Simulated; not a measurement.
## PdSe₂O₅: field gradients at two levels of theory

Cell: a Materials Project structure (computed, not necessarily an observed phase).

Space group C2/c (No. 15); a = 12.2748, b = 5.6874, c = 7.1467 Å, β = 106.89°.

| site | Wyckoff | site symmetry | x | y | z |
| --- | --- | --- | --- | --- | --- |
| Pd | 4a | -1 | 0.0000 | 0.0000 | 0.5000 |
| Se | 8f | 1 | 0.3621 | 0.0952 | 0.6831 |
| O7 | 8f | 1 | 0.3723 | 0.7269 | 0.3765 |
| O11 | 4e | 2 | 0.5000 | 0.0438 | 0.2500 |
| O13 | 8f | 1 | 0.3724 | 0.2719 | 0.4973 |

One atom of each set is listed; the run and its k-mesh use a cell of 16 atoms with edges of 6.76, 6.76, 7.15 Å.

First run. Computed with an electronic-structure code: DFT, PBE, plane waves and PAW, scalar-relativistic, 420 eV cutoff, Γ-centred 4×4×3 k-points, Fermi–Dirac smearing 0.02 eV.

```
site  V_zz (10²¹ V/m²)     η
  Pd             -23.8  0.03
  Se             -36.4  0.32
  O7             13.35  0.58
 O11             16.44  0.66
 O13             13.28  0.62
```

Second run. The same atoms and settings, except that the functional is PBEsol.

(1) Given the first result, estimate the second.

Answers

(1) 

```json
{"site": "Pd", "V_zz": "-23.5", "η": "0.02", "change of V_zz": "+0.30"}
{"site": "Se", "V_zz": "-35.9", "η": "0.32", "change of V_zz": "+0.54"}
{"site": "O7", "V_zz": "13.11", "η": "0.58", "change of V_zz": "-0.24"}
{"site": "O11", "V_zz": "16.20", "η": "0.66", "change of V_zz": "-0.24"}
{"site": "O13", "V_zz": "13.02", "η": "0.63", "change of V_zz": "-0.26"}
```

The largest change of V_zz is on Se, from -36.4 to -35.9. In per cent, |V_zz| changes by -1 on Pd, -1 on Se, -2 to -1 on O (all sites that start above 0.5).

The largest force is 0.4 eV/Å, so the atoms aren't at the calculated equilibrium and relaxing them would move these values. Without spin–orbit coupling (the program notes it for Pd) the gradients can shift by some per cent, and by up to a factor of two, as the program warns.
For the first run: At this cell the principal stresses reach 5 GPa in size with PBE, which can matter for small gradients. With these PAW files V_zz is typically within 2 to 3 % of all-electron values, but misses above 10 % occur on Pd.

Cost: two timed runs behind this (inputs of 16 atoms) took 40 s of wall time each, on one thread of Arm Neoverse V1. Launch command: `dft run input.yaml --threads 1 --pin off --max-ram 2560MiB --backend cpu --events-out ev --progress --plain --runs-dir out`. The hosts were shared with other jobs. The program was a development build.
